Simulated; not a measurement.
## SiTe2 under changes of volume

One of the cells (29.516 Å³/atom); the others are scaled copies at fixed shape and fractional positions:

```
Te Si
1.0
     3.80047    0.00000    0.00000
    -1.90024    3.29130    0.00000
     0.00000    0.00000    7.07909
Te Si
2 1
Direct
  0.66667 0.33333 0.22659
  0.33333 0.66667 0.77341
  0.00000 0.00000 0.00000
```

The cell comes from a database or a generator and needn't be the stable form of this composition.

- Program: an electronic-structure code
- Functional: LDA
- Potentials or basis: all-electron LAPW, scalar-relativistic
- Cutoff: 184 eV (chosen from the basis error)
- Basis error allowed: 0.002 eV/atom
- k mesh: 8 × 8 × 4
- Occupations: fermi-dirac, width 0.05 eV
- Spin: no spin polarisation

```csv
volume (Å³/atom),energy over the lowest point (meV/atom),pressure (GPa),largest force (eV/Å)
27.745,0.97,0.9,0.521
28.336,0.00,-0.4,0.333
28.926,3.55,-1.5,0.160
29.516,11.11,-2.5,0.000
30.107,22.25,-3.4,0.147
30.697,?,?,?
31.287,53.64,-5.0,0.408
```

Question: What does the run at 30.697 Å³/atom give?

Answer: Energy over the lowest point 36.53 meV/atom; pressure -4.3 GPa; largest force 0.283 eV/Å.

Worked out: A Birch-Murnaghan fit of order 3 (a polynomial in V^(-2/3)) to the other rows has its minimum at 28.16 Å³/atom with B0 = V·E''(V) = 61 GPa and B' = 4.7 at fixed shape and positions, which overstates the stiffness. It gives 36.54 meV/atom at 30.697 Å³/atom, against the run's 36.53, and -dE/dV = -4.3 GPa, against -4.3.

Energies are extrapolated to zero smearing.

Timing: 7 timed runs behind this (LDA single point; inputs of 3 atoms) took 5.1 to 7.5 s of wall time each (median 5.3 s), on 2 threads of AMD EPYC 7R43 (Zen 3). Launch command: `dft run input.yaml --threads 2 --pin off --max-ram 6144MiB --backend cpu --events-out ev --progress --plain --runs-dir out`. The hosts were shared, so the times are rough. The program was a development build.
